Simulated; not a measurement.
Runs of the program on CsPbCl3. Symmetry: Pm-3m, No. 221, cubic system. The conventional cell has a = 5.605 Å, b = 5.605 Å, c = 5.605 Å, α = 90.00°, β = 90.00°, γ = 90.00°. Pb (site symmetry m-3m) has 6 Cl at 2.80 Å as nearest neighbours. Cs (site symmetry m-3m) is surrounded by 12 Cl at 3.96 Å. Cl (site symmetry 4/mmm) is surrounded by 2 Pb at 2.80 Å.

```csv
level,cutoff (eV),gap on the mesh (eV),pressure (GPa),relaxed volume (Å³/atom)
LDA,420,2.69,0.0,33.54
RPBE,420,3.29,0.0,40.15
exchange-only PBE,420,(a),0.0,(b)
r2SCAN+D3(BJ),500,3.35,0.0,35.90
```

Alike in all rows: task relaxation of cell and atoms; potentials or basis built-in PAW; no spin polarisation; cell relaxed; k mesh 5 × 5 × 5; smearing fermi-dirac 0.05 eV.

Fill in the values left out.

(a) 3.28; (b) 44.51.

Caveats: odd divisions of the mesh miss points on the zone boundary, where band edges often lie, so the gap on the mesh can be too wide; the plane-wave basis is chosen anew once the cell has moved, so the energies of steps on either side of that aren't comparable; spin-orbit coupling is left out, which as a rule narrows the gap of such compounds by several tenths of an eV; the PAW data sets come from PBE, with cores solved anew for the run's functional, which leaves a small shift of forces and pressure; the volume moved by +14 % from the deposited cell, more than functionals usually miss (some runs); the volume moved by over 15 % (some runs); the volume moved by +26 % from the deposited cell, more than functionals usually miss (some runs).

A k mesh can miss the band edges, and the runs leave out spin-orbit coupling on Cs, Pb.

Runs at the PBE level aren't shown here.

Timing: 4 timed runs behind this (inputs of 5 atoms) took 7.3 to 16 s of wall time each, on 2 threads of Intel Xeon Platinum 8259CL (Skylake/Cascade Lake). Of these: LDA cell relaxation, 7.3 s; RPBE cell relaxation, 9.3 s; r2SCAN+D3(BJ) cell relaxation, 16 s. Launch command: `dft run input.yaml --threads 2 --pin off --max-ram 5120MiB --backend cpu --events-out ev --progress --plain --runs-dir out`. Each time covers all that its run computed. The hosts were shared, so the times are rough. The program was a development build.
